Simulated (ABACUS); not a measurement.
Runs of ABACUS 3.10.1 on SiC (Moissanite 3C). Symmetry: F-43m, No. 216, cubic system. Conventional cell: a = 4.358 Å, b = 4.358 Å, c = 4.358 Å, α = 90.00°, β = 90.00°, γ = 90.00°. Si (site symmetry -43m) has 4 C at 1.89 Å as nearest neighbours. C (site symmetry -43m) is surrounded by 4 Si at 1.89 Å. 

```csv
task,level,potentials or basis,k mesh,cutoff (eV),radial cutoff of the potentials (pseudo_rcut),threshold of the eigensolver,path,points for each segment of the path,symmetry key,mesh quality,gap on the mesh (eV),pressure (GPa),V0 of scaled cells (Å³/atom),B0 (GPa)
single point,TM,"SG15 ONCV 1.2 PBE, plane waves",6 × 6 × 6,1293,10 bohr,-,-,-,1,not flagged,1.42,0.6,-,-
equation of state,r2SCAN,"SG15 ONCV 1.2 PBE, plane waves",6 × 6 × 6,1293,10 bohr,-,-,-,1,coarse,-,-,(a),219
single point,PW91,"PseudoDojo NC SR 0.5 PBE stringent, plane waves",8 × 8 × 8,1116,7 bohr,-,-,-,1,not flagged,1.40,3.6,-,-
single point,r2SCAN,"SG15 ONCV 1.2 PBE, plane waves",6 × 6 × 6,1293,10 bohr,-,-,-,1,not flagged,(c),1.2,-,-
equation of state,PW91,"PseudoDojo NC SR 0.5 PBE stringent, plane waves",8 × 8 × 8,1116,7 bohr,-,-,-,1,not flagged,-,-,10.52,(b)
```

Alike in all rows: no spin polarisation; cell as given; smearing fermi-dirac 0.05 eV.

Problem. Fill in the values left out.

Solution. (a) 10.40; (b) 211; (c) 1.72.

Caveats: some runs use coarse meshes; the potentials were made for another functional, which shifts forces and pressure.

A k mesh can miss the band edges.

Wall-clock times with 2 atoms in the input, where recorded: PW91 band structure, 3.6 s; r2SCAN band structure, 7.7 s; TM band structure, 8.5 s; PW91 equation of state, 10 s. They ran on 4 MPI ranks of Intel Xeon Platinum 8488C (Sapphire Rapids). Launch command: `OMP_NUM_THREADS=1 mpirun -np 4 abacus > log`. This isn't a like-for-like benchmark. The hosts were shared, so the times are rough.
